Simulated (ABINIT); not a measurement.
The system is CrB2.

```
CELL_PARAMETERS angstrom
2.97000 0.00000 0.00000
-1.48500 2.57210 0.00000
0.00000 0.00000 3.07000
ATOMIC_POSITIONS crystal
Cr 0.00000 0.00000 0.00000
B 0.66667 0.33333 0.50000
B 0.33333 0.66667 0.50000
```

Base run:

| Item | Value |
| --- | --- |
| Program | ABINIT 10.8.3 (patched build) |
| Functional | PBE |
| Potentials or basis | JTH PAW PBE v2.0 |
| Cutoff | 626 eV |
| k mesh | 8 × 8 × 7 |
| Occupations | fermi-dirac, width 0.05 eV |
| Spin | no spin polarisation |

Its results: band gap on the k mesh none (metal or under the smearing width); pressure -8.7 GPa.

Q: The run is repeated on the same cell with these changes: spin from no spin polarisation to collinear spin, ferromagnetic start. What comes out?

A: Band gap on the k mesh none (metal or under the smearing width); pressure -4.7 GPa; net moment 1.19 μB per cell; site moments Cr +1.16; B -0.01 μB.

Caveats: the atomic spheres overlap; a cell with one magnetic atom can't hold antiferromagnetic order, which such compounds often take (some runs).

Cost: of two timed runs behind this (PBE single point; inputs of 3 atoms), the shorter took 27 s of wall time and the longer 50 s, on one thread of Intel Xeon Platinum 8488C (Sapphire Rapids). Launch command: `abinit run.abi > log 2>&1`. The hosts were shared, so the times are rough.
